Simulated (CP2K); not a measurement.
## Ni under changes of volume

One of the cells (10.492 Å³/atom); the others are scaled copies at fixed shape and fractional positions:

```
Ni
1.0
     2.45730    0.00000    0.00000
     1.22865    2.12808    0.00000
     1.22865    0.70936    2.00638
Ni
1
Cartesian
  0.0000 0.0000 0.0000
```

| Property | Result |
| --- | --- |
| Program | CP2K 2026.2 |
| Functional | LDA |
| Potentials or basis | GTH_POTENTIALS Ni GTH-PADE-q18; TZVP-MOLOPT-SR-GTH basis |
| Density cutoff | 8163 eV |
| k mesh | 13 × 13 × 13 |
| Occupations | fermi-dirac, width 0.1 eV |
| Spin | collinear spin, ferromagnetic start |
| Starting moments | [1.0] μB |

```csv
volume (Å³/atom),energy over the lowest point (meV/atom),pressure (GPa),moment (μB per cell)
9.862,0.50,3.7,0.62
10.072,0.00,-2.0,0.63
10.282,?,?,?
10.492,19.35,-11.5,0.63
10.702,37.64,-15.5,0.63
10.912,60.82,-19.0,0.64
11.122,88.30,-22.0,0.64
```

Q: What does the run at 10.282 Å³/atom give?

A: Energy over the lowest point 6.54 meV/atom; pressure -7.0 GPa; moment 0.63 μB per cell.

Worked out: A Birch-Murnaghan fit of order 3 (a polynomial in V^(-2/3)) to the other rows has its minimum at 9.98 Å³/atom with B0 = V·E''(V) = 269 GPa and B' = 4.8. It gives 6.56 meV/atom at 10.282 Å³/atom, against the run's 6.54, and -dE/dV = -7.5 GPa, against -7.0. A straight line through the other rows of the moment, of slope 0.0139 μB per Å³/atom, gives 0.63 μB, against the run's 0.63.

Energies are extrapolated to zero smearing.

Caveats: the basis of atomic orbitals isn't converged, which shifts pressures, moduli and gaps.

Run times: 7 timed runs behind this (LDA single point) took 2.2 to 3.2 min of wall time each (median 2.6 min), on one thread of Arm Neoverse V1. Launch command: `OMP_NUM_THREADS=1 cp2k.psmp -i ni_eos.inp -o ni_eos.out`. The hosts were shared with other jobs.
